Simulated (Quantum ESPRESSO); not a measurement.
NbRu:

```
Ru Nb
1.0
     3.18400    0.00000    0.00000
     0.00000    3.18400    0.00000
     0.00000    0.00000    3.18400
Ru Nb
1 1
Cartesian
  1.5920 1.5920 1.5920
  0.0000 0.0000 0.0000
```

```yaml
Program: Quantum ESPRESSO 7.5
Task: single point
Functional: PBE
Potentials_or_basis: SSSP 1.3 efficiency PBE
Cutoff: 816 eV
Density_cutoff: 5987 eV
k_mesh: 8 × 8 × 8
Occupations: fermi-dirac, width 0.05 eV
Spin: no spin polarisation
```

On this cell: pressure -2.2 GPa; largest force zero by symmetry; band gap on the k mesh none (metal or under the smearing width).

The same run follows on a disturbed copy (atoms moved at random, drawn with an rms of 0.05 Å):

```
Ru Nb
1.0
     3.18400    0.00000    0.00000
     0.00000    3.18400    0.00000
     0.00000    0.00000    3.18400
Ru Nb
1 1
Direct
  0.50359 0.50824 0.50945
  0.00849 0.99990 0.00095
```

What changes?

The energy (extrapolated to zero smearing) moves by +0.8 meV/atom; pressure -2.1 GPa; largest force 0.083 eV/Å; band gap on the k mesh none (metal or under the smearing width).

Forces on the atoms (eV/Å):
```
Ru   0.032 -0.054 -0.055
Nb  -0.032  0.054  0.055
```

Cost: of two timed runs behind this (PBE single point; inputs of 2 atoms), the shorter took 24 s of wall time and the longer 1.9 min, on one thread of Intel Xeon 6975P-C (Granite Rapids). Launch command: `OMP_NUM_THREADS=1 pw.x -in pw.in > pw.out`. The hosts were shared with other jobs.
